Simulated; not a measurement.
Before relaxation, CH put at a hollow S-Zn site (ZnS, F-43m (No. 216), (1 1 1) face):

```xyz
8
Lattice="3.7876 0.0000 0.0000 -1.8938 3.2802 0.0000 0.0000 0.0000 27.0583" Properties=species:S:1:pos:R:3 pbc="T T T"
S     0.0000    0.0000    8.5000
Zn    0.0000    2.1868    9.2731
S     0.0000    2.1868   11.5926
Zn    1.8938    1.0934   12.1963
S     1.8938    1.0934   14.8608
Zn    0.0000    0.0000   14.4221
C     0.0000    2.1868   13.9008
H     0.0000    2.1868   15.0008
```

These are results of DFT PBEsol, scalar-relativistic, plane waves, PAW, not measurements. Cutoff 420 eV; k points 9×9×1 on the computed 8-atom cell (Γ-centred); Gaussian smearing, width 0.05 eV; collinear spin from starting moments 0 0 0 0 0 0 1 0 μB. A dipole correction removes the field between periodic images along c.

Atoms 1, 2, 3 (counted from 1) are held. The cell is fixed. Force threshold 0.03 eV/Å.

| step | E − E_final (eV) | largest force (eV/Å) |
| --- | --- | --- |
| 1 | 2.219 | 1.360 |
| 2 | 1.751 | 1.427 |
| 3 | 1.304 | 1.549 |
| 4 | 0.955 | 1.004 |
| 5 | 0.702 | 0.536 |
| 6 | 0.408 | 1.411 |
| 7 | 0.088 | 1.147 |
| 8 | 0.038 | 0.531 |
| 9 | 0.004 | 0.288 |
| 10 | 0.000 | 0.053 |
| 11 | 0.000 | 0.023 |

(1) What is the final structure?

The end is the local minimum or symmetric point that this start leads to. The slab is only 7.0 Å thick, so the energy isn't converged with thickness.

## Answers

(1)
```
CELL_PARAMETERS angstrom
3.78763 0.00000 0.00000
-1.89382 3.28018 0.00000
0.00000 0.00000 27.05832
ATOMIC_POSITIONS crystal
S 0.00000 0.00000 0.31414
Zn 0.33333 0.66667 0.34271
S 0.33333 0.66667 0.42843
Zn 0.66667 0.33333 0.45410
S 0.66667 0.33333 0.54777
Zn 0.00000 0.00000 0.52122
C 0.33333 0.66667 0.55819
H 0.33333 0.66667 0.59952
```

Cost: 1 run of about 10 core-minutes, on Arm Neoverse V2 (shared hosts).